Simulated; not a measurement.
Input file:

```yaml
crystal:
  lattice:
    - [6.0205594721, -2.7442418019, 0.0216551139]
    - [6.0205594721, 2.7442418019, 0.0216551139]
    - [-1.2714719796, 0.0, 4.5868662576]
  atoms:
    - { symbol: Co, position: [0.25008325, 0.74991675, 0.0] }
    - { symbol: Co, position: [0.50008325, 0.49991675, 0.5] }
    - { symbol: Co, position: [0.75008325, 0.24991675, 0.0] }
    - { symbol: Co, position: [8.325e-05, 0.99991675, 0.5] }
    - { symbol: Pt, position: [0.50008325, -8.325e-05, 0.5] }
    - { symbol: Pt, position: [0.75008325, 0.74991675, 1.0] }
    - { symbol: Pt, position: [1.00008325, 0.49991675, 0.5] }
    - { symbol: Pt, position: [0.25008325, 0.24991675, 0.0] }
    - { symbol: O, position: [0.1679877318, 0.6678212318, 0.6120568944] }
    - { symbol: O, position: [0.4179877318, 0.4178212318, 0.1120568944] }
    - { symbol: O, position: [0.6679877318, 0.1678212318, 0.6120568944] }
    - { symbol: O, position: [0.9179877318, 0.9178212318, 0.1120568944] }
    - { symbol: O, position: [0.3321787682, 0.8320122682, 0.3879431056] }
    - { symbol: O, position: [0.5821787682, 0.5820122682, 0.8879431056] }
    - { symbol: O, position: [0.8321787682, 0.3320122682, 0.3879431056] }
    - { symbol: O, position: [0.0821787682, 0.0820122682, 0.8879431056] }
basis:
  ecutwfc: 420
kpoints:
  mp_grid: { grid: [8, 8, 8] }
hamiltonian:
  xc: pbesol
scf:
  occupations: { method: gaussian, width: 0.1 }
output:
  forces: true
  stress: true
  eigenvalues: true
relax:
  adjacent_minimum: "off"
  f_tol: 0.01
  max_steps: 30
  cell: { stress_tol: 0.1, fix: [volume] }
```

Launched with
```bash
dft run input.yaml --threads 4 --pin off --max-ram 10240MiB --backend cpu --events-out ev --progress --plain --runs-dir out
```

The calculation used DFT PBEsol, scalar-relativistic, plane waves, PAW.

Part of what the program printed, abridged (final results; tables in files aren't shown):

```
SCF 4 converged in 6 iterations: F = -74387.547456 eV  dr2 = 2.18e-10
SCF converged after 6 iterations
Free energy (F): -74387.547456 eV
Harris-Foulkes:  -74387.547456 eV  (|F-HF|=2.33e-10)
Internal energy: -74387.538165 eV  (E = F + TS)
E sigma→0 (E₀):  -74387.542811 eV
Entropy (-TS):   -0.009291 eV (-0.581 meV/atom)
Fermi energy:    18.549452 eV
--- Per-component energies (eV) ---
  E_band       = -1617.997971
  E_kinetic    = 5783.397915
  E_local      = -21835.333178  (includes V_loc(G=0)·N_el)
  E_nonlocal   = 3034.073187
  E_hartree    = 8784.630664
  E_xc         = -2257.623732
  E_vxc        = -2779.655754  (∫ρ·V_xc dr)
  E_paw        = -44412.231511  (= ΣΔE_a)
  E_vpaw       = -3389.762692  (= ΣTr[D̂ρ^β])
  E_aug_tail   = 0.019399  (compensation charges beyond the density's cutoff)
  E_ewald      = -23486.654813
  E_core_change = 2.183905  (= ΣΔE_core)
  E_smearing   = -0.009291  (= −TS)
--- Forces (eV/Å), atoms counted from 1 ---
  atom   1  Co     0.00000000     0.00000000     0.00000000
  atom   2  Co     0.00000000     0.00000000     0.00000000
  atom   3  Co     0.00000000     0.00000000     0.00000000
  atom   4  Co     0.00000000     0.00000000     0.00000000
  atom   5  Pt     0.00000000     0.00000000     0.00000000
  atom   6  Pt     0.00000000     0.00000000     0.00000000
  atom   7  Pt     0.00000000     0.00000000     0.00000000
  atom   8  Pt     0.00000000     0.00000000     0.00000000
  atom   9  O     -0.00212462     0.00000000    -0.00056200
  atom  10  O     -0.00212462     0.00000000    -0.00056200
  atom  11  O     -0.00212462     0.00000000    -0.00056200
  atom  12  O     -0.00212462     0.00000000    -0.00056200
  atom  13  O      0.00212462     0.00000000     0.00056200
  atom  14  O      0.00212462     0.00000000     0.00056200
  atom  15  O      0.00212462     0.00000000     0.00056200
  atom  16  O      0.00212462     0.00000000     0.00056200
--- Stress (GPa, compression-positive) ---
       18.631577       0.000000      -0.004439
        0.000000      18.647585       0.000000
       -0.004438       0.000000      18.645699
  P = ⅓ Tr σ = 18.6416 GPa (186.416 kbar)
--- Band table (eV; the first three rows and the last of 150) ---
  k-point 0: bands = ["-80.6309", "-80.6051", "-80.6049", "-80.6049", "-77.1690", "-77.1570", "-77.1569", "-77.1569", "-40.6973", "-40.6730", "-40.6730", "-40.6305", "-40.6305", "-40.6054", "-40.6047", "-40.5855", "-40.5855", "-40.5855", "-40.5812", "-40.5784", "-35.2488", "-35.1980", "-35.1977", "-35.1977", "-34.8270", "-34.7599", "-34.7599", "-34.5993", "-34.5993", "-34.5269", "-34.4267", "-34.4216", "-4.0298", "-2.2614", "-2.0789", "-2.0789", "-2.0353", "-2.0353", "-1.8451", "-1.8290", "7.7445", "8.4915", "9.3580", "9.3580", "9.7068", "9.7068", "10.0160", "10.4863", "10.5385", "11.1717", "11.1717", "11.2421", "11.2508", "11.3850", "11.3850", "11.5701", "11.6352", "11.6352", "11.9336", "12 ...
  k-point 1: bands = ["-80.6299", "-80.6061", "-80.6049", "-80.6049", "-77.1686", "-77.1574", "-77.1569", "-77.1569", "-40.6929", "-40.6776", "-40.6776", "-40.6259", "-40.6259", "-40.6044", "-40.6040", "-40.5862", "-40.5857", "-40.5855", "-40.5855", "-40.5795", "-35.2469", "-35.1999", "-35.1977", "-35.1977", "-34.8119", "-34.7743", "-34.7743", "-34.5846", "-34.5846", "-34.5231", "-34.4374", "-34.4306", "-3.9727", "-2.3451", "-2.1407", "-2.1407", "-1.9690", "-1.9690", "-1.8449", "-1.8272", "7.8247", "8.5821", "9.1615", "9.1615", "9.7907", "9.7907", "10.0261", "10.5044", "10.6109", "10.9508", "10.9508", "11.0771", "11.2737", "11.5635", "11.5635", "11.5767", "11.7827", "11.7827", "11.9838", "12 ...
  k-point 2: bands = ["-80.6271", "-80.6089", "-80.6049", "-80.6049", "-77.1673", "-77.1588", "-77.1569", "-77.1569", "-40.6862", "-40.6862", "-40.6804", "-40.6173", "-40.6173", "-40.6023", "-40.6015", "-40.5979", "-40.5883", "-40.5855", "-40.5855", "-40.5824", "-35.2414", "-35.2055", "-35.1977", "-35.1977", "-34.8021", "-34.8021", "-34.7688", "-34.5560", "-34.5560", "-34.5124", "-34.4821", "-34.4415", "-3.8070", "-2.5707", "-2.2047", "-2.2047", "-1.8938", "-1.8938", "-1.8438", "-1.8268", "8.0480", "8.7714", "8.8353", "8.8353", "9.8910", "9.8910", "10.0389", "10.5124", "10.6861", "10.7494", "10.7494", "10.9913", "11.3368", "11.5535", "11.5535", "11.5849", "12.1116", "12.1158", "12.1158", "12 ...
  k-point 149: bands = ["-80.6180", "-80.6180", "-80.6049", "-80.6049", "-77.1631", "-77.1631", "-77.1569", "-77.1569", "-40.6956", "-40.6956", "-40.6396", "-40.6396", "-40.6079", "-40.6079", "-40.5950", "-40.5950", "-40.5920", "-40.5920", "-40.5854", "-40.5854", "-35.2236", "-35.2236", "-35.1977", "-35.1977", "-34.8329", "-34.8329", "-34.6266", "-34.6266", "-34.5242", "-34.5242", "-34.4770", "-34.4770", "-3.0602", "-3.0602", "-2.1849", "-2.1849", "-2.0707", "-2.0707", "-1.9008", "-1.9008", "9.1487", "9.1487", "9.2646", "9.2646", "9.2803", "9.2803", "10.1157", "10.1157", "10.7589", "10.7589", "11.3131", "11.3131", "11.7048", "11.7048", "11.7634", "11.7634", "11.8415", "11.8415", "11.9601", " ...
--- Relaxed structure (3 steps of the walk, 3 accepted, 1 SCFs on fresh bases) ---
  F+E_penalty+E_count = -74387.54745639 eV   max|allowed force component| = 2.125e-3 eV/Å   (the final SCF, on the basis selected at the relaxed cell)
  cell:  # Å, volume = 151.7183 Å³
    - [6.04794547, -2.73719273, 0.03324293]
    - [6.04794547, 2.73719273, 0.03324293]
    - [-1.26838613, 0.0, 4.57544781]
  atoms:
    - { symbol: Co, position: [0.25008325, 0.74991674, 0.0] }
    - { symbol: Co, position: [0.50008325, 0.49991675, 0.49999999] }
    - { symbol: Co, position: [0.75008324, 0.24991675, 0.0] }
    - { symbol: Co, position: [8.32500000e-5, 0.99991674, 0.49999999] }
    - { symbol: Pt, position: [0.50008324, -8.32499999e-5, 0.5] }
    - { symbol: Pt, position: [0.75008325, 0.74991675, 1.00000000] }
    - { symbol: Pt, position: [1.00008324, 0.49991674, 0.5] }
    - { symbol: Pt, position: [0.25008325, 0.24991675, 0.0] }
    - { symbol: O, position: [0.16748389, 0.66731739, 0.61173856] }
    - { symbol: O, position: [0.41748389, 0.41731739, 0.11173856] }
    - { symbol: O, position: [0.66748389, 0.16731739, 0.61173856] }
    - { symbol: O, position: [0.91748389, 0.91731739, 0.11173856] }
    - { symbol: O, position: [0.33268260, 0.83251610, 0.38826143] }
    - { symbol: O, position: [0.58268260, 0.58251610, 0.88826143] }
    - { symbol: O, position: [0.83268260, 0.33251610, 0.38826143] }
    - { symbol: O, position: [0.08268260, 0.08251610, 0.88826143] }
```

The relaxation met its thresholds.

The run took 85 s on 4 threads of Intel(R) Xeon(R) 6975P-C (Granite Rapids) (shared host), peak memory 2.1 GiB.

Spin–orbit coupling is left out, which can shift energies with elements as heavy as these.